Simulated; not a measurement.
**SnSb under changes of volume**

One of the cells (28.793 Å³/atom); the others are scaled copies at fixed shape and fractional positions:

```xyz
2
Lattice="0.0000 3.0650 3.0650 3.0650 0.0000 3.0650 3.0650 3.0650 0.0000" Properties=species:S:1:pos:R:3 pbc="T T T"
Sb    3.0650    3.0650    3.0650
Sn    0.0000    0.0000    0.0000
```

Measurements of this composition are mostly on another form, of space group No. 166.

| Item | Value |
| --- | --- |
| Program | unnamed code |
| Functional | PBE exchange only |
| Potentials or basis | all-electron LAPW, relativistic spinors |
| Cutoff | 219 eV (chosen from the basis error) |
| Basis error allowed | 0.0005 eV/atom |
| k mesh | 6 × 6 × 6 |
| Occupations | gaussian, width 0.025 eV |
| Spin | spin-orbit coupling, no magnetisation |

```csv
volume (Å³/atom),energy over the lowest point (meV/atom),pressure (GPa)
27.066,255.39,16.9
27.642,198.28,14.9
28.217,147.78,13.2
28.793,103.26,11.6
29.369,?,?
29.945,29.86,8.9
30.521,0.00,7.8
```

Question: What does the run at 29.369 Å³/atom give?

Answer: Energy over the lowest point 64.12 meV/atom; pressure 10.2 GPa.

Worked out: A Birch-Murnaghan fit of order 3 (a polynomial in V^(-2/3)) to the other rows has no minimum within the range. It gives 64.11 meV/atom at 29.369 Å³/atom, against the run's 64.12, and -dE/dV = 10.2 GPa, against 10.2.

Energies are extrapolated to zero smearing.

Caveats: the k mesh is thin for a metal, which can move the energy by tens of meV per atom.

Timing: 7 timed runs behind this (inputs of 2 atoms) needed 49 to 54 s of wall time each (median 51 s), on one thread of AMD EPYC 7R43 (Zen 3). Launch command: `dft run input.yaml --threads 1 --pin off --max-ram 2560MiB --backend cpu --events-out ev --progress --plain --runs-dir out`. The hosts were shared, and the program was a development build.
